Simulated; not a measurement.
# MnAu (Pm-3m): convergence with k mesh

Aim: find how far k mesh must go before the results for MnAu settle, at r2SCAN. This setting moves, with any that are tied to it; all else stays.

All numbers are computed with an electronic-structure code; they aren't measurements. Logs are shortened: lines on timing, memory, paths and dates and some standing lists are left out, and cuts for length are marked.

### Step 1. The structure

The structure is cubic, space group Pm-3m (No. 221). Conventional cell: a = 3.208 Å, b = 3.208 Å, c = 3.208 Å, α = 90.00°, β = 90.00°, γ = 90.00°. Around Au (site symmetry m-3m) lie 8 Mn at 2.78 Å. Mn (site symmetry m-3m) has 8 Au at 2.78 Å as nearest neighbours.

The cell comes from a database or a generator and needn't be the stable form of this composition.

### Step 2. With k mesh 3 × 3 × 3

Contents of input.yaml:

```yaml
crystal:
  lattice:
    - [3.20775807, 0.0, 0.0]
    - [0.0, 3.20775807, 0.0]
    - [0.0, 0.0, 3.20775807]
  atoms:
    - { symbol: Au, position: [0.0, 0.0, 0.0] }
    - { symbol: Mn, position: [0.5, 0.5, 0.5], spin: 4.0 }
hamiltonian:
  xc: r2scan
  pseudopotentials: { kind: nc, accuracy: standard }
magnetization:
  spin_polarized: true
kpoints:
  mp_grid: { grid: [3, 3, 3] }
scf:
  occupations: { method: gaussian, width: 0.1 }
output:
  forces: true
  stress: true
  eigenvalues: true
```

Potentials or basis: PseudoDojo standard (PBE files).

Command:

```bash
dft run input.yaml --threads 2 --pin off --max-ram 5632MiB --backend cpu --events-out ev --progress --plain --runs-dir out
```

Run time: 9.2 s. Hardware: 2 threads of Intel Xeon at 2.50GHz (Skylake/Cascade Lake), shared host; peak memory 0.53 GiB.

What came out:

| Item | Value |
| --- | --- |
| Free energy | -7078.1330 eV |
| Pressure | -1.6 GPa |
| Band gap on the k mesh | none (metal or under the smearing width) |
| Net moment | 4.02 μB per cell |
| Absolute moment | 4.26 μB per cell |
| Site moments | Au +0.07; Mn +3.92 μB |

### Step 3. With k mesh 4 × 4 × 4

input.yaml: that of step 2 with these lines changed.

```diff
@@ -14,3 +14,3 @@
 kpoints:
-  mp_grid: { grid: [3, 3, 3] }
+  mp_grid: { grid: [4, 4, 4] }
 scf:
```

Potentials or basis: PseudoDojo standard (PBE files).

Command:

```bash
dft run input.yaml --threads 2 --pin off --max-ram 5632MiB --backend cpu --events-out ev --progress --plain --runs-dir out
```

Wall time 13 s (2 threads of Intel Xeon at 2.50GHz (Skylake/Cascade Lake), shared host); peak memory 0.56 GiB.

What came out:

```
Free energy            : -7078.6629 eV
Pressure               : -0.9 GPa
Band gap on the k mesh : none (metal or under the smearing width)
Net moment             : 4.53 μB per cell
Absolute moment        : 4.67 μB per cell
Site moments           : Au +0.15; Mn +4.27 μB
```

### Step 4. With k mesh 5 × 5 × 5

input.yaml: that of step 3 with these lines changed.

```diff
@@ -14,3 +14,3 @@
 kpoints:
-  mp_grid: { grid: [4, 4, 4] }
+  mp_grid: { grid: [5, 5, 5] }
 scf:
```

Command:

```bash
dft run input.yaml --threads 2 --pin off --max-ram 5632MiB --backend cpu --events-out ev --progress --plain --runs-dir out
```

Wall time 13 s (2 threads of Intel Xeon at 2.50GHz (Skylake/Cascade Lake), shared host); peak memory 0.57 GiB.

Results:

```yaml
Free_energy: -7078.3898 eV
Pressure: -0.7 GPa
Band_gap_on_the_k_mesh: none (metal or under the smearing width)
Net_moment: 4.28 μB per cell
Absolute_moment: 4.49 μB per cell
Site_moments: Au +0.09; Mn +4.14 μB
```

### Step 5. With k mesh 6 × 6 × 6

input.yaml: that of step 4 with these lines changed.

```diff
@@ -14,3 +14,3 @@
 kpoints:
-  mp_grid: { grid: [5, 5, 5] }
+  mp_grid: { grid: [6, 6, 6] }
 scf:
```

Command:

```bash
dft run input.yaml --threads 2 --pin off --max-ram 5632MiB --backend cpu --events-out ev --progress --plain --runs-dir out
```

Wall time 21 s (2 threads of Intel Xeon at 2.50GHz (Skylake/Cascade Lake), shared host); peak memory 0.61 GiB.

Results:

```yaml
Free_energy: -7078.4743 eV
Pressure: -1.1 GPa
Band_gap_on_the_k_mesh: none (metal or under the smearing width)
Net_moment: 4.34 μB per cell
Absolute_moment: 4.52 μB per cell
Site_moments: Au +0.10; Mn +4.16 μB
```

### Step 6. With k mesh 7 × 7 × 7

input.yaml: that of step 5 with these lines changed.

```diff
@@ -14,3 +14,3 @@
 kpoints:
-  mp_grid: { grid: [6, 6, 6] }
+  mp_grid: { grid: [7, 7, 7] }
 scf:
```

Potentials or basis: PseudoDojo standard (PBE files).

Command:

```bash
dft run input.yaml --threads 2 --pin off --max-ram 5632MiB --backend cpu --events-out ev --progress --plain --runs-dir out
```

It took 21 s on 2 threads of Intel Xeon at 2.50GHz (Skylake/Cascade Lake), shared host; peak memory 0.61 GiB.

It converged, with:

| Quantity | Value |
| --- | --- |
| Free energy | -7078.5292 eV |
| Pressure | -1.9 GPa |
| Band gap on the k mesh | none (metal or under the smearing width) |
| Net moment | 4.34 μB per cell |
| Absolute moment | 4.54 μB per cell |
| Site moments | Au +0.10; Mn +4.17 μB |

### Step 7. With k mesh 9 × 9 × 9

input.yaml: that of step 6 with these lines changed.

```diff
@@ -14,3 +14,3 @@
 kpoints:
-  mp_grid: { grid: [7, 7, 7] }
+  mp_grid: { grid: [9, 9, 9] }
 scf:
```

Command:

```bash
dft run input.yaml --threads 2 --pin off --max-ram 5632MiB --backend cpu --events-out ev --progress --plain --runs-dir out
```

Wall time 31 s (2 threads of Intel Xeon at 2.50GHz (Skylake/Cascade Lake), shared host); peak memory 0.68 GiB.

The run converged. Its results:

```yaml
Free_energy: -7078.4957 eV
Pressure: -1.9 GPa
Band_gap_on_the_k_mesh: none (metal or under the smearing width)
Net_moment: 4.26 μB per cell
Absolute_moment: 4.49 μB per cell
Site_moments: Au +0.08; Mn +4.13 μB
```

### Step 8. With k mesh 11 × 11 × 11

input.yaml: that of step 7 with these lines changed.

```diff
@@ -14,3 +14,3 @@
 kpoints:
-  mp_grid: { grid: [9, 9, 9] }
+  mp_grid: { grid: [11, 11, 11] }
 scf:
```

Command:

```bash
dft run input.yaml --threads 2 --pin off --max-ram 5632MiB --backend cpu --events-out ev --progress --plain --runs-dir out
```

Run time: 48 s. Hardware: 2 threads of Intel Xeon at 2.50GHz (Skylake/Cascade Lake), shared host; peak memory 0.76 GiB.

The run converged. Its results:

```
Free energy            : -7078.4963 eV
Pressure               : -1.8 GPa
Band gap on the k mesh : none (metal or under the smearing width)
Net moment             : 4.31 μB per cell
Absolute moment        : 4.51 μB per cell
Site moments           : Au +0.09; Mn +4.15 μB
```

### Step 9. With k mesh 14 × 14 × 14

input.yaml: that of step 8 with these lines changed.

```diff
@@ -14,3 +14,3 @@
 kpoints:
-  mp_grid: { grid: [11, 11, 11] }
+  mp_grid: { grid: [14, 14, 14] }
 scf:
```

Potentials or basis: PseudoDojo standard (PBE files).

Command:

```bash
dft run input.yaml --threads 2 --pin off --max-ram 5632MiB --backend cpu --events-out ev --progress --plain --runs-dir out
```

Output:

```text
Warning: hamiltonian.xc reads the kinetic-energy density τ on the library's norm-conserving files, and those of Au, Mn were made for PBE. This build holds files of Au, Mn that were made for r²SCAN, which a deck under this functional can read where it names no table (hamiltonian.pseudopotentials.accuracy or source), types no xc_functional and has no exact exchange, max_exx_coeff or level of output.embedding that keeps them out. To compare such runs, type hamiltonian.pseudopotentials: {kind: paw, frozen_core: stored} on both or, where PAW refuses one, {kind: nc, accuracy: standard}
Warning: RAYON_NUM_THREADS=2 ignored (pool sized by the plan → 2); use --threads N
Engine: dft, x86_64-unknown-linux-gnu
Pseudopotentials: kind: nc
Pseudopotential: Au, nc, valence charge 19, recommended cutoff 1034.032677 eV (normal), Au.nc.paw (PseudoDojo's, or run here from an input of PseudoDojo's; its table is named by hamiltonian.pseudopotentials.accuracy)
Pseudopotential: Mn, nc, valence charge 15, recommended cutoff 1306.14654 eV (normal), Mn.nc.paw (PseudoDojo's, or run here from an input of PseudoDojo's; its table is named by hamiltonian.pseudopotentials.accuracy)
Functional definition: r2SCAN
  parameter k0 = 0.174
  parameter k1 = 0.065
  parameter a1 = 4.9479
  exchange = r2scan_x(k0 = k0, k1 = k1, a1 = a1)
  correlation = r2scan_c
Crystal: 2 atoms, lattice volume = 33.007 Å³
Basis set: ecut = 1306.14654 eV, 3575 PW (Γ), exchange–correlation on 160×160×160 points (64 copies of the dense FFT grid, shifted against one another)
Bands: 23, of which v1, the nominal top of the filled ones, is band 17 counted from 1 (16 counted from 0)
Symmetry: 48 space group operations
Space group: Pm-3m (ITA 221), of the structure as read, at distance tolerance 3.2e-5 Å
Magnetic group: BNS 221.92 (UNI 1594), of the structure as read, at distance tolerance 3.2e-5 Å
k-points: 120 of 2744
Non-local potential: Au, projectors of the file, l = 0: 2, l = 1: 2, l = 2: 2, l = 3: 1
Non-local potential: Mn, projectors of the file, l = 0: 2, l = 1: 2, l = 2: 2
Initial density: superposition of atomic densities (chi_scale 0.1, normalization cell, long waves kept (reshape's long-wave potential 0.00 eV rms))
Starting moments: Σ|m| = 4 μB on 1 of 2 sites
Initial wavefunctions: pseudopotential atomic-orbital guess
Functional: x = r2scan, c = r2scan; τ floored in thin density (d = 2e-4 eV/Å³)
SCF iter   1: F=—  HF=-7092.772275 eV  |F-HF|=—  |Δ(HF+E_count)|=         —  Δρ=5.14e-1 (↑2.21e-1 ↓5.14e-1)  dr2=2.22e2  dr2_τ=9.86e1  dr2_m=1.08e1  M=0.955 μB ∫|m|=0.992 μB  β_m=0.30  ethr=3.10e-3  ⟨swp⟩=7.6  Hψ=29452  notcnv=0
preconditioner: auto → none  [metal: Δε(μ)=0.004 eV  Ē_g=8.990 eV  σ=0.100 eV  W_gap=0.02  n_scr=6 (ndim 8)  ℏωp=27.4 eV  f_vac=0.000  D(μ)=3.93/eV (n_scr^D=56)  sad-step TF]
SCF iter   2: F=—  HF=-7079.644717 eV  |F-HF|=—  |Δ(HF+E_count)|=    1.31e1  Δρ=1.21e-1 (↑1.07e-1 ↓1.21e-1)  dr2=9.37e0  dr2_τ=1.31e2  dr2_m=1.04e0  M=3.733 μB ∫|m|=3.787 μB  β_m=1.00  ethr=3.10e-3  ⟨swp⟩=5.4  Hψ=17228  notcnv=0  defer=204  κ⁻¹=1.0e0(r=1)
SCF iter   3: F=—  HF=-7078.547968 eV  |F-HF|=—  |Δ(HF+E_count)|=    1.10e0  Δρ=6.71e-2 (↑2.49e-2 ↓6.71e-2)  dr2=1.13e0  dr2_τ=2.72e0  dr2_m=3.69e-1  M=4.183 μB ∫|m|=4.316 μB  β_m=1.00  ethr=3.10e-3  ⟨swp⟩=3.4  Hψ=11697  notcnv=0  defer=252  κ⁻¹=3.1e-3(r=2)
SCF iter   4: F=—  HF=-7078.509220 eV  |F-HF|=—  |Δ(HF+E_count)|=   3.87e-2  Δρ=2.55e-2 (↑1.06e-2 ↓2.55e-2)  dr2=1.94e-1  dr2_τ=2.82e-1  dr2_m=4.53e-2  M=4.288 μB ∫|m|=4.464 μB  β_m=1.00  ethr=3.10e-3  ⟨swp⟩=2.2  Hψ=8653  notcnv=0  defer=241  κ⁻¹=1.3e-4(r=3)
SCF iter   5: F=—  HF=-7078.492112 eV  |F-HF|=—  |Δ(HF+E_count)|=   1.71e-2  Δρ=6.87e-3 (↑5.36e-3 ↓6.87e-3)  dr2=7.70e-3  dr2_τ=7.70e-2  dr2_m=6.60e-3  M=4.293 μB ∫|m|=4.491 μB  β_m=1.20  ethr=5.70e-4  ⟨swp⟩=3.1  Hψ=8901  notcnv=0  defer=240
Mixer restart at iter 5: flushing history
spin-set hold released at iteration 5 (site moments contracting): the magnetisation degrees of freedom join the quasi-Newton model from the next iteration; the mixer history was flushed
SCF iter   6: F=—  HF=-7078.494676 eV  |F-HF|=—  |Δ(HF+E_count)|=   2.56e-3  Δρ=2.96e-3 (↑2.96e-3 ↓2.81e-3)  dr2=3.16e-3  dr2_τ=4.70e-3  dr2_m=8.53e-5  M=4.289 μB ∫|m|=4.497 μB  β_m=1.20  ethr=2.26e-5  ⟨swp⟩=2.3  Hψ=9225  notcnv=0  defer=240  κ⁻¹=1.0e0(r=1)
SCF iter   7: F=—  HF=-7078.495017 eV  |F-HF|=—  |Δ(HF+E_count)|=   3.41e-4  Δρ=1.74e-3 (↑1.74e-3 ↓1.68e-3)  dr2=1.00e-3  dr2_τ=1.99e-3  dr2_m=2.32e-5  M=4.290 μB ∫|m|=4.499 μB  β_m=1.20  ethr=9.28e-6  ⟨swp⟩=2.5  Hψ=8468  notcnv=0  defer=241  κ⁻¹=2.1e-1(r=2)
SCF iter   8: F=—  HF=-7078.495273 eV  |F-HF|=—  |Δ(HF+E_count)|=   2.56e-4  Δρ=1.34e-3 (↑1.28e-3 ↓1.34e-3)  dr2=5.04e-4  dr2_τ=1.36e-4  dr2_m=7.80e-7  M=4.289 μB ∫|m|=4.499 μB  β_m=1.20  ethr=2.95e-6  ⟨swp⟩=1.3  Hψ=5471  notcnv=0  defer=240  κ⁻¹=5.8e-3(r=3)
SCF iter   9: F=—  HF=-7078.495796 eV  |F-HF|=—  |Δ(HF+E_count)|=   5.23e-4  Δρ=2.91e-4 (↑2.70e-4 ↓2.91e-4)  dr2=2.72e-5  dr2_τ=1.43e-5  dr2_m=5.91e-7  M=4.289 μB ∫|m|=4.500 μB  β_m=1.20  ethr=1.48e-6  ⟨swp⟩=2.3  Hψ=9391  notcnv=0  defer=240  κ⁻¹=1.3e-3(r=4)
SCF iter  10: F=—  HF=-7078.495845 eV  |F-HF|=—  |Δ(HF+E_count)|=   4.95e-5  Δρ=1.34e-4 (↑1.20e-4 ↓1.34e-4)  dr2=5.62e-6  dr2_τ=2.04e-6  dr2_m=4.22e-8  M=4.289 μB ∫|m|=4.501 μB  β_m=1.20  ethr=8.01e-8  ⟨swp⟩=2.4  Hψ=9310  notcnv=0  defer=240  κ⁻¹=1.1e-4(r=5)
SCF iter  11: F=—  HF=-7078.495855 eV  |F-HF|=—  |Δ(HF+E_count)|=   1.02e-5  Δρ=6.33e-5 (↑6.07e-5 ↓6.33e-5)  dr2=1.47e-6  dr2_τ=3.20e-7  dr2_m=1.92e-9  M=4.289 μB ∫|m|=4.501 μB  β_m=1.20  ethr=1.65e-8  ⟨swp⟩=2.3  Hψ=8427  notcnv=0  defer=240  κ⁻¹=1.1e-5(r=6)
SCF iter  12: F=—  HF=-7078.495859 eV  |F-HF|=—  |Δ(HF+E_count)|=   3.65e-6  Δρ=1.58e-5 (↑1.42e-5 ↓1.58e-5)  dr2=1.35e-7  dr2_τ=4.12e-8  dr2_m=2.55e-9  M=4.289 μB ∫|m|=4.501 μB  β_m=1.20  ethr=4.33e-9  ⟨swp⟩=2.0  Hψ=8818  notcnv=0  defer=240  κ⁻¹=2.0e-6(r=7)
SCF iter  13: F=-7078.495860 eV  HF=-7078.495860 eV  |F-HF|=6.54e-8  |Δ(HF+E_count)|=   4.32e-7  Δρ=7.78e-6 (↑7.49e-6 ↓7.78e-6)  dr2=2.60e-8  dr2_τ=4.91e-9  dr2_m=9.18e-11  M=4.289 μB ∫|m|=4.501 μB  ethr=2.94e-10  ⟨swp⟩=12.7  Hψ=32475  notcnv=0
SCF 1 converged in 13 iterations: F = -7078.495860 eV  dr2 = 2.60e-8
this state was not tested for a lower state beside it, because the mixer in use, unlike msr1, does not test its closes by its own steps (another_mixer; see scf.mixing.algorithm and scf.lower_state_search)
SCF converged after 13 iterations
Magnetization: 4.2891 μB (19.1446 up, 14.8554 down)
Absolute magnetization: 4.5014 μB (∫|ρ↑−ρ↓|)
Spin contamination: 0.1536 ħ² per cell (⟨S²⟩ above its minimum at these occupations)
Per-site moments (μB) at R_I (Å): [(0.086150489221853, 1.1459249908484985), (4.14144053360877, 1.1459249908484985)]
Free energy (F): -7078.495860 eV
Harris-Foulkes:  -7078.495860 eV  (|F-HF|=6.54e-8)
Internal energy: -7078.491581 eV  (E = F + TS)
E sigma→0 (E₀):  -7078.493720 eV
Entropy (-TS):   -0.004279 eV (-2.139 meV/atom)
Fermi energy:    17.432497 eV
--- Per-component energies (eV) ---
  E_band       = -528.794581
  E_kinetic    = 2489.111010
  E_local      = -4901.846168  (includes V_loc(G=0)·N_el)
  E_nonlocal   = -129.125946
  E_hartree    = 1514.944606
  E_xc         = -1293.767710
  E_vxc        = -1084.577175  (∫ρ·V_xc dr)
  E_vtau       = 67.754216  (kinetic-family band-sum trace: ∫τ·v_τ [+ j·A + Jᵃ·Aᵃ] dr)
  E_ewald      = -4757.807373
  E_smearing   = -0.004279  (= −TS)
  E_closure    = 0.000000  (closes the sum)
  Σ components = -7078.495860   (vs F -7078.495860, Δ=0.00e0)
--- Forces (eV/Å), atoms counted from 1 ---
  atom   1  Au    -0.00000000     0.00000000    -0.00000000
  atom   2  Mn     0.00000000     0.00000000    -0.00000000
  max |Σ_I F_I| component: 2.66e-28 eV/Å
--- Stress (GPa, compression-positive) ---
       -1.937878       0.000000       0.000000
        0.000000      -1.937878       0.000000
        0.000000       0.000000      -1.937878
  P = ⅓ Tr σ = -1.9379 GPa (-19.379 kbar)
--- Band table (eV; the first three rows and the last of 240) ---
  k-point 0 ↑: bands = ["-91.6030", "-68.5708", "-41.9062", "-41.9062", "-41.9062", "-35.7489", "-35.7489", "-35.7489", "7.6447", "10.6845", "10.6845", "12.6486", "12.6486", "12.6486", "14.4061", "14.4061", "15.2971", "15.2971", "15.2971", "23.7429", "23.7429", "23.7429", "29.0937"]
  k-point 1 ↑: bands = ["-91.6029", "-68.5707", "-41.9078", "-41.9060", "-41.9060", "-35.7501", "-35.7488", "-35.7488", "7.7374", "10.7178", "10.7347", "12.6393", "12.6393", "12.6726", "14.3669", "14.4213", "15.2201", "15.2201", "15.2682", "23.0855", "23.9348", "23.9348", "29.4516"]
  k-point 2 ↑: bands = ["-91.6028", "-68.5705", "-41.9123", "-41.9055", "-41.9055", "-35.7534", "-35.7488", "-35.7488", "8.0096", "10.8151", "10.8792", "12.6137", "12.6137", "12.7431", "14.2528", "14.4643", "15.0157", "15.0157", "15.1841", "21.6720", "24.4826", "24.4826", "29.7707"]
  k-point 119 ↓: bands = ["-91.4730", "-62.8632", "-41.7961", "-41.7961", "-41.7961", "-30.1600", "-30.1600", "-30.1600", "11.3164", "11.3164", "11.3164", "14.2284", "14.2284", "16.2254", "16.2254", "16.2254", "20.1034", "20.1034", "20.3494", "24.4695", "24.4695", "24.4695", "25.2937"]
```

Run time: 1.7 min. Hardware: 2 threads of Intel Xeon at 2.50GHz (Skylake/Cascade Lake), shared host; peak memory 0.98 GiB.

What came out:

| Property | Result |
| --- | --- |
| Free energy | -7078.4959 eV |
| Pressure | -1.9 GPa |
| Band gap on the k mesh | none (metal or under the smearing width) |
| Net moment | 4.29 μB per cell |
| Absolute moment | 4.50 μB per cell |
| Site moments | Au +0.09; Mn +4.14 μB |

### Step 10. Result

| k mesh | energy less the tightest run, at zero smearing (meV/atom) | pressure (GPa) | absolute moment (μB) | SCF cycles | CPU time (s) | peak memory (GiB) |
| --- | --- | --- | --- | --- | --- | --- |
| 3 × 3 × 3 | 186.25 | -1.62 | 4.26 | 16 | 17 | 0.53 |
| 4 × 4 × 4 | -83.29 | -0.92 | 4.67 | 13 | 23 | 0.56 |
| 5 × 5 × 5 | 55.18 | -0.67 | 4.49 | 13 | 23 | 0.57 |
| 6 × 6 × 6 | 12.00 | -1.15 | 4.52 | 13 | 36 | 0.61 |
| 7 × 7 × 7 | -17.61 | -1.89 | 4.54 | 13 | 36 | 0.61 |
| 9 × 9 × 9 | 0.25 | -1.90 | 4.49 | 13 | 57 | 0.68 |
| 11 × 11 × 11 | -0.06 | -1.84 | 4.51 | 13 | 86 | 0.76 |
| 14 × 14 × 14 | 0.00 | -1.94 | 4.50 | 13 | 180 | 0.98 |

Against the tightest run, the energy stays within 1 meV/atom from 9 × 9 × 9 on; the absolute moment stays within 0.02 μB from 9 × 9 × 9 on. Not settled before the last step: the pressure (to 0.1 GPa). Meshes of other sizes hit other points, so gaps and Fermi surfaces needn't settle smoothly. The tightest run that finished is the yardstick and may itself not be fully converged.

Caveats: the meta-GGA runs on potentials made for a GGA; the magnetic or orbital state may not be the lowest; the potentials were made for another functional, which shifts forces and pressure.
